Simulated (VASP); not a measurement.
A run of VASP 6.6.1 is set up as follows.

File INCAR:

```
PREC = Accurate ; ENCUT = 600
EDIFF = 1E-7 ; ISMEAR = -1
SIGMA = 0.05 ; LREAL = False
LASPH = True ; NELM = 100
ALGO = Fast ; ISIF = 3
LWAVE = False ; LCHARG = False
GGA = OR ; LUSE_VDW = True
AGGAC = 0.0 ; IBRION = 2
NSW = 40 ; EDIFFG = -0.02
```

Contents of KPOINTS:

```
Automatic mesh
0
Gamma
  8 8 8
```

The input POSCAR:

```
HgS
1.0
    0.0000000000      2.9258500000      2.9258500000
    2.9258500000      0.0000000000      2.9258500000
    2.9258500000      2.9258500000      0.0000000000
Hg S
1 1
Direct
    0.0000000000      0.0000000000      0.0000000000
    0.7500000000      0.7500000000      0.7500000000
```

Potentials or basis: VASP PAW PBE potentials, release 64 (Hg, S).

Launch:

```console
$ cat potpaw_PBE.64/Hg/POTCAR potpaw_PBE.64/S/POTCAR > POTCAR
$ mpirun -np 1 vasp_std > vasp.out
```

Problem. Predict the relaxed volume.

Solution. 27.44 Å³/atom.

Problem. Estimate the band gap on the k mesh.

Solution. None (metal or under the smearing width).

Final structure:
```yaml
crystal:
  lattice:
    - [0.00000, 3.01616, 3.01616]
    - [3.01616, 0.00000, 3.01616]
    - [3.01616, 3.01616, 0.00000]
  atoms:
    - { symbol: Hg, position: [0.00000, 0.00000, 0.00000] }
    - { symbol: S, position: [0.75000, 0.75000, 0.75000] }
```

Caveat: the PAW data sets were made with another functional, which shifts forces and pressure a little. Zero-point motion and thermal expansion aren't in these numbers.

Time and hardware: the optPBE-vdW cell relaxation behind this (2 atoms in its input) took 3.3 min of wall time on one MPI rank of Intel Xeon 6975P-C (Granite Rapids). The host was shared with other jobs.
